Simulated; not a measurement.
SiO2 (started from an entry of an open crystallographic database), relaxed with r2SCAN. Space group I-42d (No. 122), tetragonal; conventional cell a = 4.944 Å, c = 7.316 Å, 14.90 Å³ an atom. Around Si lie 4 O at 1.61 Å; around O lie 2 Si at 1.61 Å.

5 runs of the program on this cell differ in the functional (and in the settings that go with it). Levels are in eV from each run's valence top; v1 is the last filled band, c1 the first empty one.

Run A, mean stress 0.0 GPa (compression positive):

| point | v5 | v3 | v1 | c1 | c2 | c3 |
| --- | --- | --- | --- | --- | --- | --- |
| Γ | -1.62 | -0.76 | 0.00 | 7.72 | 10.81 | 12.85 |
| X | -2.18 | -1.03 | -0.34 | 11.05 | 11.05 | 12.34 |
| P | -1.94 | -1.05 | -0.46 | 11.41 | 11.41 | 11.58 |
| N | -1.69 | -0.81 | -0.15 | 10.24 | 10.78 | 11.66 |

Run B, mean stress 0.0 GPa (compression positive):

| point | v5 | v3 | v1 | c1 | c2 | c3 |
| --- | --- | --- | --- | --- | --- | --- |
| Γ | -1.61 | -0.72 | 0.00 | 6.56 | 9.72 | 11.74 |
| X | -2.09 | -0.98 | -0.34 | 9.88 | 9.88 | 11.24 |
| P | -1.86 | -1.01 | -0.44 | 10.25 | 10.25 | 10.43 |
| N | -1.64 | -0.79 | -0.15 | 9.07 | 9.60 | 10.53 |

Run C, mean stress -1.5 GPa (compression positive):

| point | v5 | v3 | v1 | c1 | c2 | c3 |
| --- | --- | --- | --- | --- | --- | --- |
| Γ | -1.61 | -0.71 | 0.00 | 5.71 | 8.60 | 10.48 |
| X | -2.10 | -0.98 | -0.33 | 8.91 | 8.91 | 10.02 |
| P | -1.86 | -1.01 | -0.44 | 9.30 | 9.30 | 9.31 |
| N | -1.64 | -0.78 | -0.15 | 8.07 | 8.70 | 9.48 |

Run D, mean stress -4.4 GPa (compression positive):

| point | v5 | v3 | v1 | c1 | c2 | c3 |
| --- | --- | --- | --- | --- | --- | --- |
| Γ | -1.73 | -0.88 | 0.00 | 15.95 | 19.91 | 22.60 |
| X | -2.48 | -1.19 | -0.37 | 19.31 | 19.31 | 21.92 |
| P | -2.21 | -1.17 | -0.52 | 19.49 | 19.49 | 20.98 |
| N | -1.89 | -0.89 | -0.17 | 18.82 | 18.93 | 20.55 |

Run E, mean stress -0.1 GPa (compression positive):

| point | v5 | v3 | v1 | c1 | c2 | c3 |
| --- | --- | --- | --- | --- | --- | --- |
| Γ | -1.63 | -0.76 | 0.00 | 8.49 | 11.60 | 13.64 |
| X | -2.19 | -1.03 | -0.34 | 11.83 | 11.83 | 13.14 |
| P | -1.95 | -1.05 | -0.46 | 12.19 | 12.19 | 12.37 |
| N | -1.70 | -0.82 | -0.15 | 11.02 | 11.56 | 12.44 |

**Question.** Match the runs to LDA, r2SCAN, HSE06, PBE0, Hartree-Fock.

**Answer.** A is HSE06, B is r2SCAN, C is LDA, D is Hartree-Fock, E is PBE0. In order of the gap: LDA 5.71, r2SCAN 6.56, HSE06 7.72, PBE0 8.49, Hartree-Fock 15.95 eV.

Spin-unpolarised throughout; all numbers are computed.

The stress of a hybrid is loosely converged in these runs.

The meshes of the hybrids are coarse, so their gaps aren't converged to the digits shown.

Cost: 8 timed runs behind this (inputs of 6 atoms) took 6.5 to 51 s of wall time each (median 20 s), on 2 threads of AMD EPYC 7R13 (Zen 3), plus one NVIDIA H100 GPU for 3 of the runs. For example: LDA single point, 6.5 s on 2 threads; PBE band structure, 8.5 s on 2 threads; r2SCAN single point, 14 s on 2 threads; HSE06 single point, 24 s on one NVIDIA H100 GPU, with 2 threads; r2SCAN relaxation, 34 s on 2 threads; PBE relaxation, 51 s on 2 threads. Launch command of the longest: `dft run input.yaml --threads 2 --pin off --max-ram 29491MiB --backend cpu --events-out ev --progress --plain --runs-dir out`. Each time covers all that its run computed. The hosts were shared, and the program was a development build.
